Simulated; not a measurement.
**ScAs: convergence with k mesh**

Input of the first run (k mesh 3 × 3 × 3); the others differ in this setting and in those tied to it:

Contents of input.yaml:

```yaml
crystal:
  lattice:
    - [0.0, 2.732, 2.732]
    - [2.732, 0.0, 2.732]
    - [2.732, 2.732, 0.0]
  atoms:
    - { symbol: As, position: [0.5, 0.5, 0.5] }
    - { symbol: Sc, position: [0.0, 0.0, 0.0] }
hamiltonian:
  xc: r2scan
  pseudopotentials: { kind: paw, source: jth }
kpoints:
  mp_grid: { grid: [3, 3, 3] }
scf:
  occupations: { method: methfessel_paxton, width: 0.05 }
output:
  forces: true
  stress: true
  eigenvalues: true
```

Potentials or basis: JTH PAW.

Run with:

```bash
$ dft run input.yaml --threads 2 --pin off --max-ram 5632MiB --backend cpu --events-out ev --progress --plain --runs-dir out
```

Hardware: 2 threads of Arm Neoverse V1, on a shared host.

| k mesh | energy less the tightest run, at zero smearing (meV/atom) | pressure (GPa) | gap on the mesh (eV) | SCF cycles | CPU time (s) | peak memory (GiB) |
| --- | --- | --- | --- | --- | --- | --- |
| 3 × 3 × 3 | 113.33 | 1.01 | 0.000 | 7 | 4.5 | 0.77 |
| 4 × 4 × 4 | 14.13 | 0.72 | 0.685 | 8 | 6.1 | 0.79 |
| 5 × 5 × 5 | 5.31 | 0.82 | 0.000 | 8 | 6.6 | 0.79 |
| 6 × 6 × 6 | 0.38 | 0.82 | 0.000 | 7 | 8.2 | 0.81 |
| 8 × 8 × 8 | 0.12 | 0.64 | 0.000 | 8 | 12 | 0.87 |
| 10 × 10 × 10 | 0.44 | 0.73 | 0.000 | 8 | 17 | 0.91 |
| 12 × 12 × 12 | 0.32 | 0.63 | 0.000 | 8 | 24 | 0.95 |
| 14 × 14 × 14 | 0.00 | 0.68 | 0.000 | 8 | 33 | 1 |

Against the tightest run, the energy stays within 1 meV/atom from 6 × 6 × 6 on; the pressure stays within 0.1 GPa from 8 × 8 × 8 on; the gap on the mesh stays within 0.01 eV from 5 × 5 × 5 on. Meshes of other sizes hit other points, so gaps and Fermi surfaces needn't settle smoothly. The tightest run that finished is the yardstick and may itself not be fully converged.
